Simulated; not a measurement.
Structures of CaH$_{2}$O$_{2}$: which is lowest?

Plane-wave DFT with scalar-relativistic PAW potentials, cutoff 420 eV, Γ-centred meshes chosen by cell and gap, Gaussian smearing with energies taken to zero width. Every cell was relaxed (cell and atoms) in a run of its own, within the symmetry of its start. Functional: PBEsol.

Relaxed structures (starts from databases or built by putting these elements on another compound's sites):
A. P3m1, 5 atoms in the computed cell, a = 3.805 Å, c = 4.693 Å; sites (symmetry × multiplicity) Ca 3m. × 1, H 3m. × 1 + 3m. × 1, O 3m. × 1 + 3m. × 1; start: database
B. P-3m1, 5 atoms in the computed cell, a = 3.561 Å, c = 4.769 Å; sites (symmetry × multiplicity) Ca -3m. × 1, H 3m. × 2, O 3m. × 2; start: database

Q: Rank them by energy. Could pressure change the order?

A:
```csv
structure,group,E − E(lowest) (meV/atom),V (Å³/atom),gap on mesh (eV)
B,P-3m1,0.0,10.48,4.19
A,P3m1,188,11.77,3.74
```

B is lowest, 188 meV/atom under A. The lowest is also the densest of these, so pressure wouldn't bring one of the others in at first order. Other structures may lie lower than all of these, and vibrations aren't counted.

An odd mesh misses points on the zone edge, so a gap read on it can be too wide.

Cost: of two timed runs behind this (PBEsol cell relaxation; inputs of 5 atoms), the shorter took 15 s of wall time and the longer 84 s, on 1 to 2 threads of Arm Neoverse V1 or Intel Xeon Platinum 8259CL (Skylake/Cascade Lake). The hosts were shared, so the times are rough. The program was a development build.
